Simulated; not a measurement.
# Trial inputs on Na

All trials start from this input:

```yaml
crystal:
  lattice:
    - [-2.1040267987, 2.1040267987, 2.1040267987]
    - [2.1040267987, -2.1040267987, 2.1040267987]
    - [2.1040267987, 2.1040267987, -2.1040267987]
  atoms:
    - { symbol: Na, position: [0.0, 0.0, 0.0] }
basis:
  ecutwfc: 420
kpoints:
  mp_grid: { grid: [8, 8, 8] }
hamiltonian:
  xc: pbe
scf:
  occupations: { method: gaussian, width: 0.1 }
output:
  forces: true
  stress: true
  eigenvalues: true
```

Command:

```bash
dft run input.yaml --threads 1 --pin off --max-ram 1331MiB --backend cpu --events-out ev --progress --plain --runs-dir out
```

The run converges in 6 SCF iterations on 29 irreducible k-points: pressure -0.04 GPa, no gap.

These settings were drawn at random to show what each does; none of the numbers is a converged property of the crystal. Each trial's input is given as a difference from the reference's; energies are extrapolated to zero smearing where there is one, and pressure is positive in compression. Charged cells sit in a uniform background, and their pressures hang on that convention.

Problem. Trial 1:

```diff
 basis:
-  ecutwfc: 420
+  ecutwfc: "10 Ha"
 kpoints:
-  mp_grid: { grid: [8, 8, 8] }
+  mp_grid: { grid: [4, 4, 4] }
 hamiltonian:
+  pseudopotentials: { kind: nc }
 scf:
+  mixing: { algorithm: anderson, beta: 0.23 }
+  initial_density: { chi_scale: 0, normalization: atom }
+  max_iter: 86
 output:
+  optics: { e_range: [0, 10], sigma: 0.2 }
```

How does this run end?

Solution. The run converges in 13 SCF iterations on 8 irreducible k-points: pressure 1.35 GPa (unreliable at so low a cutoff), no gap. It warns that the cutoff lies under the recommended one, 1197 eV for these potentials; that optics were asked on partly filled bands.

Problem. Trial 2:

```diff
+total_charge: -2
 kpoints:
-  mp_grid: { grid: [8, 8, 8] }
+  mp_grid: { grid: [6, 6, 6], shift: [0.25, 0.25, 0.25] }
 scf:
-  occupations: { method: gaussian, width: 0.1 }
+  occupations: { method: cold, width: 0.0068 }
+  algorithm: direct_min
+  max_iter: 73
```

How does this run end?

Solution. The run converges in 8 SCF iterations on 20 irreducible k-points: pressure -9.61 GPa (with the neutralising background of the charged cell), no gap.

Problem. Trial 3:

```diff
 basis:
-  ecutwfc: 420
+  ecutwfc: 360
+  ecutrho_ratio: 3
 scf:
-  occupations: { method: gaussian, width: 0.1 }
+  occupations: { method: tetrahedron }
+  n_extra_bands: 2
+  mixing: { preconditioner: ldos }
+  max_iter: 78
```

What happens?

Solution. The program refuses the input:

```text
Error: inconsistent input (scf.mixing.preconditioner, scf.occupations.method): ldos needs the smeared local DOS at the Fermi level to build its model. With no smearing kernel (method: fixed, a smearing width below the step floor, tetrahedron integration, or explicit occupations) the LDOS field is never tabulated …
```

Next try, with these keys changed back:

```diff
 scf:
-  mixing: { preconditioner: ldos }
```

The run converges in 5 SCF iterations on 29 irreducible k-points: energy 6.33 meV per atom below the reference, pressure -0.05 GPa, no gap. It warns that the printed bands weren't solved further after the SCF; that the cutoff lies under the recommended one, 420 eV for these potentials; that forces and stress under tetrahedra may miss the energy's slope.

Problem. Trial 4:

```diff
 hamiltonian:
-  xc: pbe
+  xc: rpbe
 output:
+  optics: { e_range: [0, 10], sigma: 0.2 }
```

What happens?

Solution. The run converges in 6 SCF iterations on 29 irreducible k-points: pressure 0.47 GPa, no gap. It warns that optics were asked on partly filled bands.

Problem. Trial 5:

```diff
 kpoints:
-  mp_grid: { grid: [8, 8, 8] }
+  mp_grid: { kspacing: 0.77 }
+  band_path: { path: [VBM, CBM], npoints: 5 }
```

What does the program give?

Solution. The run converges in 6 SCF iterations on 4 irreducible k-points: energy 152 meV per atom below the reference, pressure -0.42 GPa, no gap.

Problem. Trial 6:

```diff
 basis:
-  ecutwfc: 420
+  ecutwfc: "14 Ha"
+  ecutrho_ratio: 6
 kpoints:
-  mp_grid: { grid: [8, 8, 8] }
+  mp_grid: { kspacing: 0.45 }
 hamiltonian:
-  xc: pbe
+  xc: r2scan
 scf:
-  occupations: { method: gaussian, width: 0.1 }
+  occupations: { method: fermi_dirac, width: "0.02 Ry" }
+  n_extra_bands: 5
```

How does this run end?

Solution. The run converges in 6 SCF iterations on 10 irreducible k-points: pressure 0.19 GPa, no gap. It warns that the cutoff lies under the recommended one, 500 eV for these potentials.

Wall time of the runs, where recorded: PBE single point (5 runs), 1.1 to 3.6 s each; r2SCAN single point, 2.7 s; RPBE single point, 16 s. They ran on one thread (processor not recorded). Each time covers all that its run computed. The program was a development build.
